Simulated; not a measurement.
HfPbO3: equation of state with PBEsol

Crystal: HfPbO3.

```xyz
5
Lattice="4.1555 0.0000 0.0000 0.0000 4.1555 0.0000 0.0000 0.0000 4.1555" Properties=species:S:1:pos:R:3 pbc="T T T"
Pb    0.0000    0.0000    0.0000
Hf    2.0777    2.0777    2.0777
O     2.0777    2.0777    0.0000
O     2.0777    0.0000    2.0777
O     0.0000    2.0777    2.0777
```

The cell comes from a database or a generator and needn't be the stable form of this composition.

```yaml
Program: an electronic-structure code
Task: equation of state
Functional: PBEsol
Potentials_or_basis: all-electron LAPW, scalar-relativistic
Basis_error_allowed: 0.001 eV/atom
k_mesh: 7 × 7 × 7
Occupations: fermi-dirac, width 0.05 eV
Spin: no spin polarisation
```

* Equilibrium volume: 13.98 Å³/atom
* Bulk modulus: 176 GPa
* Pressure derivative of the bulk modulus: 4.4

Energy against volume, from the lowest point:
```tsv
volume (Å³/atom)	energy (meV/atom)
13.490	9.73
13.777	1.36
14.064	0.00
14.351	4.93
14.638	15.48
14.925	31.07
15.212	51.16
```

All runs of the series together: 97 s on 4 threads of Arm Neoverse V2 (shared host).

The run has no spin-orbit coupling, so splittings on Hf, Pb are missing.
